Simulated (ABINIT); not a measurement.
Runs of ABINIT 10.8.3 (patched build) on BiO. It takes space group R3m (No. 160, trigonal). The conventional cell has a = 4.000 Å, b = 4.000 Å, c = 9.367 Å, α = 90.00°, β = 90.00°, γ = 120.00°. Bi (site symmetry 3m) has 4 O at 2.41 to 2.44 Å as nearest neighbours. O (site symmetry 3m) is surrounded by 4 Bi at 2.41 to 2.44 Å. The cell comes from a database or a generator and needn't be the stable form of this composition.

| task | level | spin | cell | gap on the mesh (eV) | pressure (GPa) | largest force (eV/Å) |
| --- | --- | --- | --- | --- | --- | --- |
| band structure | PBEsol | off | as given | none | (a) | 0.04 |
| single point | PBE | off | as given | none | 0.1 | 0.01 |
| band structure | PBEsol | SOC, no magnetisation | as given | none | -1.3 | 0.01 |
| single point | PBE | off | atoms moved at random, drawn with an rms of 0.05 Å | none | 0.1 | 0.02 |

Alike in all rows: potentials or basis JTH PAW PBE v2.0; k mesh 8 × 8 × 8; cutoff (eV) 626; smearing fermi-dirac 0.05 eV.

Problem. Fill in the values left out.

Solution. (a) -3.1.

Caveats: spin-orbit coupling is left out, which moves the levels of the heavy elements (some runs); an odd number of electrons without spin polarisation forces a metal (some runs); a magnetic or distorted state may lie lower (some runs); the PAW data sets were made with another functional, which shifts forces and pressure a little (some runs).

A k mesh can miss the band edges, and rows without SOC leave out spin-orbit coupling on Bi.

A gap of «none» marks a metal or a gap under the smearing width.

Wall times with 2 atoms in the input: PBEsol band structure, 50 s on one thread of Intel Xeon 6975P-C (Granite Rapids); PBE single point (2 runs), 49 s to 3.5 min each on one thread of Arm Neoverse V2; PBEsol band structure with spin-orbit coupling, 12 min on one thread of Intel Xeon 6975P-C (Granite Rapids). Launch command: `abinit run.abi > log 2>&1`. The times give a sense of scale, and aren't a controlled comparison. The hosts were shared with other jobs.
